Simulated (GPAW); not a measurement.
Here is a GPAW 26.7.0 calculation.

Contents of run.py:

```python
from ase.calculators.mixing import SumCalculator
from ase.filters import FrechetCellFilter
from ase.io import write
from ase.optimize import BFGS
from ase.spacegroup import crystal
from dftd4.ase import DFTD4
from gpaw import GPAW, PW

# Sn 1a
# S 2d
atoms = crystal(['Sn', 'S'],
                basis=[[0.0, 0.0, 0.0],
                       [0.6666666667, 0.3333333333, 0.75]],
                spacegroup=164, setting=1,  # P-3m1
                cellpar=[3.639, 3.639, 5.868, 90.0, 90.0, 120.0],
                primitive_cell=True)

calc = GPAW(mode=PW(600),
            xc='revPBE',
            kpts={'size': (6, 6, 3), 'gamma': True},
            occupations={'name': 'fermi-dirac', 'width': 0.05},
            nbands=24,
            convergence={'density': 1e-05, 'energy': 1e-05},
            maxiter=150,
            txt='gpaw.txt')
atoms.calc = SumCalculator([calc, DFTD4(method='revpbe')])
opt = BFGS(FrechetCellFilter(atoms), trajectory='relax.traj', logfile='-')
done = opt.run(fmax=0.01, steps=100)
calc.write('gs.gpw')
write('result.traj', atoms)
print('Converged:', done)
print('Cell:', atoms.cell.cellpar().round(4))
print('Volume:', round(atoms.get_volume(), 4))
print(atoms.get_scaled_positions().round(5))
```

Potentials or basis: the program's PAW data sets (release 1.2.1) made for this functional, pw.

Launch:

```console
$ OMP_NUM_THREADS=1 python run.py
```

(1) What does it give for the band gap on the k mesh?

(2) Estimate the space group after relaxing (to 0.05 Å).

(3) Predict the relaxed volume.

(4) Predict the dispersion energy per atom.

## Answers

(1) 1.26 eV, indirect (least direct gap 1.73 eV).

(2) P-3m1 (No. 164).

(3) 21.76 Å³/atom.

(4) -0.658 eV.

Caveat: the real-space grid changes only in steps as the cell moves; spin-orbit coupling is left out, which moves the levels of the heavy elements; an odd mesh through Γ misses points on the zone boundary, where band edges often lie.

Timing: the revPBE+D4 cell relaxation behind this (3 atoms in its input) took 4 min (wall time) on one thread of Intel Xeon Platinum 8488C (Sapphire Rapids). The host was shared with other jobs.
